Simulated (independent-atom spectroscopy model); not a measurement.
## Data sheet for LaCuSn from an independent-atom model

Density 7.074 g/cm³ (from a DFT-relaxed cell); formula mass 321 g/mol; mass fractions La 43.3 %, Cu 19.8 %, Sn 37.0 %.

**X-ray optical constants.** With n = 1 − δ + iβ, δ and β are computed by summing Henke factors over the formula unit; they are rough near edges. The attenuation length counts photoabsorption alone, and no critical angle is given where β exceeds 0.3 δ.

```
hν (eV)          δ          β  attenuation length (μm)  critical angle (°)
  91.84  2.812e-02  3.803e-02                   0.0282                   –
    697  1.193e-03  6.691e-04                    0.212                   –
 1253.6  6.134e-04  3.348e-04                    0.235                   –
 1486.7  4.794e-04  1.998e-04                    0.332                   –
   7890  1.949e-05  2.412e-06                     5.18               0.358
 9251.7  1.420e-05  1.691e-06                     6.31               0.305
17479.3  4.059e-06  1.592e-07                     35.4               0.163
```

The total electron density is 1.80 per Å³.

**X-ray fluorescence.** Calculated with the Sherman equation for a thick sample under monochromatic light: primary fluorescence only, ideal detector. Only a fixed set of main lines is modelled (Kα, Kβ; from Sc Lℓ, Lη, Lα, Lβ1-4,6,15, Lγ1-3; from Gd Mα and Mβ, which are rough), and Siegbahn partners within 80 eV are merged at their weighted mean. Lines under 1 keV or 0.3 % are left out.

Conditions: 22.163 keV photons, incidence 90°, take-off 30° from the surface.

| energy (keV) | assignment | relative intensity | depth (μm) |
| --- | --- | --- | --- |
| 3.443 | Sn Lα1,2 | 3.8 | 1.3 |
| 3.663 | Sn Lβ1 | 2.0 | 1.5 |
| 3.734 | Sn Lβ3,4 | 2.1 | 1.5 |
| 3.905 | Sn Lβ2,15 | 0.61 | 1.7 |
| 4.121 | La Lℓ | 0.35 | 1.2 |
| 4.376 | Sn Lγ2,3 | 0.32 | 1.2 |
| 4.649 | La Lα1,2 | 9.1 | 1.3 |
| 5.042 | La Lβ1 | 6.6 | 1.5 |
| 5.062 | La Lβ4 | 1.7 | 1.5 |
| 5.143 | La Lβ3 | 2.7 | 1.6 |
| 5.384 | La Lβ2,15 | 2.1 | 1.8 |
| 5.792 | La Lγ1 | 1.1 | 1.5 |
| 6.069 | La Lγ2,3 | 0.96 | 1.4 |
| 8.041 | Cu Kα1,2 | 100.0 | 2.7 |
| 8.905 | Cu Kβ1,3 | 17.3 | 3.5 |

The depth is the 1/e sampling depth of each line in this geometry.

**Photon attenuation.** Computed as the mass-weighted sum of elemental attenuation coefficients from the Elam tables.

```csv
hν (keV),μ/ρ (cm²/g),half-value layer (mm),photo (%),coherent (%),incoherent (%)
8.048,251.5,0.00390,98.7,1.2,0.0
16.7,45.66,0.0215,96.6,3.2,0.2
20,28.11,0.0349,95.5,4.2,0.3
50,10.73,0.0913,96.1,2.9,1.1
59.54,6.755,0.145,94.8,3.5,1.7
99,1.757,0.558,88.0,5.6,6.4
100,1.712,0.572,87.8,5.6,6.6
200,0.3347,2.93,62.2,8.3,29.6
300,0.1675,5.85,39.9,7.7,52.4
494,0.09610,10.2,18.7,5.1,76.2
```
